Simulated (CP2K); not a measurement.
# W (Im-3m) in CP2K: further runs

Aim: see how the results for W move with the level of theory and the settings. Levels: PBE, LDA, PBEsol, revPBE. Tasks: relaxation of cell and atoms.

All numbers are computed with CP2K 2026.2; they aren't measurements. Logs are shortened: lines on timing, memory, paths and dates and some standing lists are left out, and cuts for length are marked.

### 1 Starting point

The structure is cubic, space group Im-3m (No. 229). The conventional cell has a = 3.165 Å, b = 3.165 Å, c = 3.165 Å, α = 90.00°, β = 90.00°, γ = 90.00°. W (site symmetry m-3m) has 8 W at 2.74 Å as nearest neighbours.

### 2 Relaxation of cell and atoms, PBE

w_vcrelax.inp reads:

```
&GLOBAL
  PROJECT w_vcrelax
  RUN_TYPE CELL_OPT
  PRINT_LEVEL LOW
&END GLOBAL
&FORCE_EVAL
  METHOD QS
  STRESS_TENSOR ANALYTICAL
  &DFT
    BASIS_SET_FILE_NAME BASIS_MOLOPT_UZH
    POTENTIAL_FILE_NAME POTENTIAL_UZH
    &MGRID
      CUTOFF 675
      REL_CUTOFF 60
      NGRIDS 5
    &END MGRID
    &QS
      METHOD GPW
      EPS_DEFAULT 1.0E-9
      EXTRAPOLATION USE_PREV_P
    &END QS
    &KPOINTS
      SCHEME MONKHORST-PACK 9 9 9
      GAMMA_CENTERED T
    &END KPOINTS
    &SCF
      SCF_GUESS ATOMIC
      EPS_SCF 1.0E-6
      MAX_SCF 100
      ADDED_MOS 11
      CHOLESKY OFF
      EPS_EIGVAL 1.0E-7
      &DIAGONALIZATION ON
        ALGORITHM STANDARD
      &END DIAGONALIZATION
      &MIXING ON
        METHOD BROYDEN_MIXING
        ALPHA 0.4
        BETA 1.5
        NBUFFER 8
      &END MIXING
      &SMEAR ON
        METHOD FERMI_DIRAC
        ELECTRONIC_TEMPERATURE [K] 580.226
      &END SMEAR
    &END SCF
    &XC
      &XC_FUNCTIONAL
        &GGA_X_PBE
        &END GGA_X_PBE
        &GGA_C_PBE
        &END GGA_C_PBE
      &END XC_FUNCTIONAL
    &END XC
    &PRINT
      &KPOINTS ON
      &END KPOINTS
      &MULLIKEN ON
        &EACH
          CELL_OPT 0
        &END EACH
        ADD_LAST NUMERIC
      &END MULLIKEN
      &MO ON
        ENERGIES T
        OCCUPATION_NUMBERS T
        &EACH
          QS_SCF 0
          CELL_OPT 0
        &END EACH
        ADD_LAST NUMERIC
      &END MO
    &END PRINT
  &END DFT
  &SUBSYS
    &CELL
      ABC 2.7407019351 2.7407019351 2.7407019351
      ALPHA_BETA_GAMMA 109.4712206334 109.4712206344 109.4712206344
      PERIODIC XYZ
    &END CELL
    &COORD
      SCALED
      W   0.0000000000 0.0000000000 0.0000000000
    &END COORD
    &KIND W
      BASIS_SET TZVP-MOLOPT-PBE-GTH-q14
      POTENTIAL GTH-PBE-q14
    &END KIND
    &PRINT
      &ATOMIC_COORDINATES ON
      &END ATOMIC_COORDINATES
      &CELL ON
      &END CELL
    &END PRINT
  &END SUBSYS
  &PRINT
    &FORCES ON
    &END FORCES
    &STRESS_TENSOR ON
    &END STRESS_TENSOR
  &END PRINT
&END FORCE_EVAL
&MOTION
  &CELL_OPT
    OPTIMIZER BFGS
    MAX_ITER 40
    MAX_FORCE [eV*angstrom^-1] 0.02
    RMS_FORCE [eV*angstrom^-1] 0.02
    MAX_DR 1.0E-2
    RMS_DR 1.0E-2
    EXTERNAL_PRESSURE [bar] 0.0
    PRESSURE_TOLERANCE [bar] 300
    KEEP_SPACE_GROUP T
  &END CELL_OPT
  &PRINT
    &TRAJECTORY ON
    &END TRAJECTORY
    &CELL ON
    &END CELL
    &FORCES ON
    &END FORCES
    &STRESS ON
    &END STRESS
    &RESTART OFF
    &END RESTART
    &RESTART_HISTORY OFF
    &END RESTART_HISTORY
  &END PRINT
&END MOTION
```

Potentials or basis: POTENTIAL_UZH W GTH-PBE-q14; TZVP-MOLOPT-PBE-GTH basis.

Command:

```
$ OMP_NUM_THREADS=1 cp2k.psmp -i w_vcrelax.inp -o w_vcrelax.out
```

w_vcrelax.out:

```text

 CP2K| version string:                                       CP2K version 2026.2
 CP2K| Input file name                                             w_vcrelax.inp

 GLOBAL| Force Environment number                                              1
 GLOBAL| Basis set file name                                    BASIS_MOLOPT_UZH
 GLOBAL| Potential file name                                       POTENTIAL_UZH
 GLOBAL| MM Potential file name                                     MM_POTENTIAL
 GLOBAL| Coordinate file name                                      __STD_INPUT__
 GLOBAL| Method name                                                        CP2K
 GLOBAL| Project name                                                  w_vcrelax
 GLOBAL| Run type                                                       CELL_OPT
 GLOBAL| FFT library                                                       FFTW3
 GLOBAL| Diagonalization library                                       ScaLAPACK
[... 5 lines left out ...]
 GLOBAL| Total number of message passing processes                             1
 GLOBAL| Number of threads for this process                                    1
 GLOBAL| CPU model name                          Intel(R) Xeon(R) Platinum 8488C

 CELL| Volume [angstrom^3]:                                            15.847601
 CELL| Vector a [angstrom]:       2.741     0.000     0.000   |a| =     2.740702
 CELL| Vector b [angstrom]:      -0.914     2.584     0.000   |b| =     2.740702
 CELL| Vector c [angstrom]:      -0.914    -1.292     2.238   |c| =     2.740702
 CELL| Angle (b,c), alpha [degree]:                                   109.471221
 CELL| Angle (a,c), beta  [degree]:                                   109.471221
 CELL| Angle (a,b), gamma [degree]:                                   109.471221
 CELL| Numerically orthorhombic:                                              NO
 CELL| Periodicity                                                           XYZ

 CELL_REF| Volume [angstrom^3]:                                        15.847601
 CELL_REF| Vector a [angstrom     2.741     0.000     0.000   |a| =     2.740702
 CELL_REF| Vector b [angstrom    -0.914     2.584     0.000   |b| =     2.740702
 CELL_REF| Vector c [angstrom    -0.914    -1.292     2.238   |c| =     2.740702
 CELL_REF| Angle (b,c), alpha [degree]:                               109.471221
 CELL_REF| Angle (a,c), beta  [degree]:                               109.471221
 CELL_REF| Angle (a,b), gamma [degree]:                               109.471221
 CELL_REF| Numerically orthorhombic:                                          NO
 CELL_REF| Periodicity                                                       XYZ
[... 9 lines left out ...]
 TOTAL NUMBERS AND MAXIMUM NUMBERS

  Total number of            - Atomic kinds:                                   1
                             - Atoms:                                          1
                             - Shell sets:                                     1
                             - Shells:                                        11
                             - Primitive Cartesian functions:                  6
                             - Cartesian basis functions:                     41
                             - Spherical basis functions:                     35

  Maximum angular momentum of- Orbital basis functions:                        3
                             - Local part of the GTH pseudopotential:          2
                             - Non-local part of the GTH pseudopotential:      4

 MODULE QUICKSTEP: ATOMIC COORDINATES IN ANGSTROM

   Atom Kind Element         X             Y             Z       Z(eff)     Mass
      1    1 W    74      0.000000      0.000000      0.000000  14.0000 183.8400

 SCF PARAMETERS         Density guess:                                    ATOMIC
[... 9 lines left out ...]
                        --------------------------------------------------------
                        level_shift [a.u.]:                             0.000000
                        added MOs                                        11    0
                        --------------------------------------------------------
                        Mixing method:                            BROYDEN_MIXING
[... 11 lines left out ...]
 *******************************************************************************
 BRILLOUIN| K-point scheme                                        Monkhorst-Pack
 BRILLOUIN| K-Point grid                                             9    9    9
 BRILLOUIN| Gamma-centered k-point mesh                                     ON
 BRILLOUIN| K-point symmetry accuracy                               0.100000E-05
 BRILLOUIN| K-Point point group symmetrization                               OFF
 BRILLOUIN| Wavefunction type                                            COMPLEX
 BRILLOUIN| List of Kpoints [2 Pi/Bohr]                                      365
 BRILLOUIN| Number           Weight            X              Y              Z
 BRILLOUIN|     1           0.00274       -0.44444       -0.44444       -0.44444
[... 289 lines left out ...]
 OPT|
 OPT| Pressure deviation [bar]                                  26011.7741844301
 OPT| Pressure tolerance [bar]                                    300.0000000000
 OPT| Pressure is converged                                                   NO
 OPT| **************************************************************************

 --------------------------
 OPTIMIZATION STEP:      2
 --------------------------
[... 90 lines left out ...]
 OPT| **************************************************************************
 OPT| Step number                                                              2
 OPT| Optimization method                                                   BFGS
 OPT| Total energy [hartree]                                      -68.1529424009
 OPT| Internal pressure [bar]                                     437.8951201573
 OPT| Effective energy change [hartree]                            -0.0000382466
 OPT| Predicted energy change [hartree]                            -0.0000390912
 OPT| Scaling factor                                                0.0000000000
 OPT| Step size                                                     0.0144525214
 OPT| Trust radius                                                  0.4724315332
 OPT| Decrease in energy                                                     YES
 OPT|
 OPT| Maximum step size                                             0.0144525214
 OPT| Convergence limit for maximum step size                       0.0100000000
 OPT| Maximum step size is converged                                          NO
 OPT|
 OPT| RMS step size                                                 0.0074891195
 OPT| Convergence limit for RMS step size                           0.0100000000
 OPT| RMS step size is converged                                             YES
 OPT|
 OPT| Maximum gradient                                              0.0000379159
 OPT| Convergence limit for maximum gradient                        0.0003889381
 OPT| Maximum gradient is converged                                          YES
 OPT|
 OPT| RMS gradient                                                  0.0000196476
 OPT| Convergence limit for RMS gradient                            0.0003889381
 OPT| RMS gradient is converged                                              YES
 OPT|
 OPT| Pressure deviation [bar]                                    437.8951201573
 OPT| Pressure tolerance [bar]                                    300.0000000000
 OPT| Pressure is converged                                                   NO
 OPT| **************************************************************************

 --------------------------
 OPTIMIZATION STEP:      3
 --------------------------
[... 85 lines left out ...]
 OPT| **************************************************************************
 OPT| Step number                                                              3
 OPT| Optimization method                                                   BFGS
 OPT| Total energy [hartree]                                      -68.1529423618
 OPT| Internal pressure [bar]                                       7.6857981559
 OPT| Effective energy change [hartree]                             0.0000000391
 OPT| Predicted energy change [hartree]                            -0.0000000114
 OPT| Scaling factor                                                0.0000000000
 OPT| Step size                                                     0.0002490212
 OPT| Trust radius                                                  0.4724315332
 OPT| Decrease in energy                                                      NO
 OPT|
 OPT| Maximum step size                                             0.0002490212
 OPT| Convergence limit for maximum step size                       0.0100000000
 OPT| Maximum step size is converged                                         YES
 OPT|
 OPT| RMS step size                                                 0.0001290398
 OPT| Convergence limit for RMS step size                           0.0100000000
 OPT| RMS step size is converged                                             YES
 OPT|
 OPT| Maximum gradient                                              0.0000006656
 OPT| Convergence limit for maximum gradient                        0.0003889381
 OPT| Maximum gradient is converged                                          YES
 OPT|
 OPT| RMS gradient                                                  0.0000003449
 OPT| Convergence limit for RMS gradient                            0.0003889381
 OPT| RMS gradient is converged                                              YES
 OPT|
 OPT| Pressure deviation [bar]                                      7.6857981559
 OPT| Pressure tolerance [bar]                                    300.0000000000
 OPT| Pressure is converged                                                  YES
 OPT| **************************************************************************

 *******************************************************************************
 ***                    GEOMETRY OPTIMIZATION COMPLETED                      ***
 *******************************************************************************

 write_final_structure: Optimization converged, writing XYZ file gladly:
  w_vcrelax-FINAL-1_3.xyz

 write_final_structure: Optimization converged, writing CIF file gladly:
  w_vcrelax-FINAL-1_3.cif

 write_final_structure: Done!

                    Reevaluating energy at the minimum

 CELL| Volume [angstrom^3]:                                            16.005247
 CELL| Vector a [angstrom]:       2.748     0.000     0.000   |a| =     2.748198
 CELL| Vector b [angstrom]:      -0.914     2.592     0.000   |b| =     2.748199
 CELL| Vector c [angstrom]:      -0.914    -1.292     2.247   |c| =     2.748202
 CELL| Angle (b,c), alpha [degree]:                                   109.443474
 CELL| Angle (a,c), beta  [degree]:                                   109.415903
 CELL| Angle (a,b), gamma [degree]:                                   109.415924
 CELL| Numerically orthorhombic:                                              NO
 CELL| Periodicity                                                           XYZ
[... 368 lines left out ...]
 MO|     17               1.781762              48.484206               0.000000
 MO|     18               1.850741              50.361222               0.000000
 MO| Sum:                                                              14.000000
 MO| E(Fermi):            0.587308 a.u.         15.981466 eV

 [... the levels of further k-points ...]

 !-----------------------------------------------------------------------------!
                     Mulliken Population Analysis

 #  Atom  Element  Kind  Atomic population                           Net charge
       1     W        1         14.000000                              0.000000
 # Total charge                             14.000000                  0.000000

 !-----------------------------------------------------------------------------!

 ENERGY| Total FORCE_EVAL ( QS ) energy [hartree]            -68.152942361798381
```

Run time: 6.1 min. Hardware: 1 thread of Intel Xeon Platinum 8488C (Sapphire Rapids), shared host; peak memory 0.39 GiB.

What came out:

| Property | Result |
| --- | --- |
| Free energy | -1854.5359 eV |
| Relaxed volume | 16.01 Å³/atom |
| Relaxed cell | a = 2.748 Å, b = 2.748 Å, c = 2.748 Å, α = 109.44°, β = 109.42°, γ = 109.42° |
| Space group after relaxing (to 0.05 Å) | Im-3m (No. 229) |
| Energy gained by relaxing | 1.5 meV/atom |
| Ionic steps | 5 |
| Pressure after relaxing | 0.0 GPa |
| Band gap on the k mesh | none (metal or under the smearing width) |

The path:
```tsv
step	energy change (eV)	largest force (eV/Å)	volume (Å³)
1	0.0000	0.0000	15.85
2	-0.0004	0.0000	15.87
3	-0.0015	0.0000	16.00
4	-0.0015	0.0000	16.01
5	-0.0015	0.0000	16.01
```

Final structure:
```
CELL_PARAMETERS angstrom
2.74820 0.00000 0.00000
-0.91357 2.59191 0.00000
-0.91357 -1.29198 2.24696
ATOMIC_POSITIONS crystal
W 0.00000 0.00000 0.00000
```

Levels at points of the mesh, in eV from the Fermi level:
```
           k point  band 5  band 6  band 7  band 8  band 9  band 10
(0.00, 0.00, 0.00)   -9.60   -1.26   -1.26   -1.21    2.24     2.24
```

Caveat: the basis of atomic orbitals isn't converged, which shifts pressures, moduli and gaps; the run breaks the cell's symmetry a little.

### 3 Relaxation of cell and atoms, LDA

Edit w_vcrelax.inp of step 2 so:

```diff
@@ -48,6 +48,6 @@
       &XC_FUNCTIONAL
-        &GGA_X_PBE
-        &END GGA_X_PBE
-        &GGA_C_PBE
-        &END GGA_C_PBE
+        &LDA_X
+        &END LDA_X
+        &LDA_C_PW
+        &END LDA_C_PW
       &END XC_FUNCTIONAL
```

Potentials or basis: POTENTIAL_UZH W GTH-PBE-q14; TZVP-MOLOPT-PBE-GTH basis.

Command:

```
$ OMP_NUM_THREADS=1 cp2k.psmp -i w_vcrelax.inp -o w_vcrelax.out
```

It took 6.8 min on 1 thread of Intel Xeon Platinum 8488C (Sapphire Rapids), shared host; peak memory 0.41 GiB.

Results (log left out):

```yaml
Free_energy: -1852.0068 eV
Relaxed_volume: 15.49 Å³/atom
Relaxed_cell: a = 2.724 Å, b = 2.724 Å, c = 2.724 Å, α = 109.53°, β = 109.60°, γ = 109.60°
Space_group_after_relaxing_to_0.05_Å: Im-3m (No. 229)
Energy_gained_by_relaxing: 8.1 meV/atom
Ionic_steps: 5
Pressure_after_relaxing: 0.0 GPa
Band_gap_on_the_k_mesh: none (metal or under the smearing width)
```

Step by step:
| step | energy change (eV) | largest force (eV/Å) | volume (Å³) |
| --- | --- | --- | --- |
| 1 | 0.0000 | 0.0000 | 15.85 |
| 2 | -0.0024 | 0.0000 | 15.79 |
| 3 | -0.0081 | 0.0000 | 15.48 |
| 4 | -0.0081 | 0.0000 | 15.49 |
| 5 | -0.0081 | 0.0000 | 15.49 |

Final structure:
```xyz
1
Lattice="2.7235 0.0000 0.0000 -0.9136 2.5657 0.0000 -0.9136 -1.2920 2.2167" Properties=species:S:1:pos:R:3 pbc="T T T"
W     0.0000    0.0000    0.0000
```

Levels at points of the mesh, in eV from the Fermi level:
| k point | band 3 | band 4 | band 5 | band 6 | band 7 | band 8 | band 9 | band 10 | band 11 | band 12 |
| --- | --- | --- | --- | --- | --- | --- | --- | --- | --- | --- |
| (0.00, 0.00, 0.00) | -37.52 | -37.50 | -9.82 | -1.36 | -1.26 | -1.25 | 2.31 | 2.33 | 15.33 | 15.42 |

Caveat: the potentials were made for another functional, which shifts forces and pressure; the basis of atomic orbitals isn't converged, which shifts pressures, moduli and gaps; the run breaks the cell's symmetry a little.

(Part 1 of 2 ends here.)
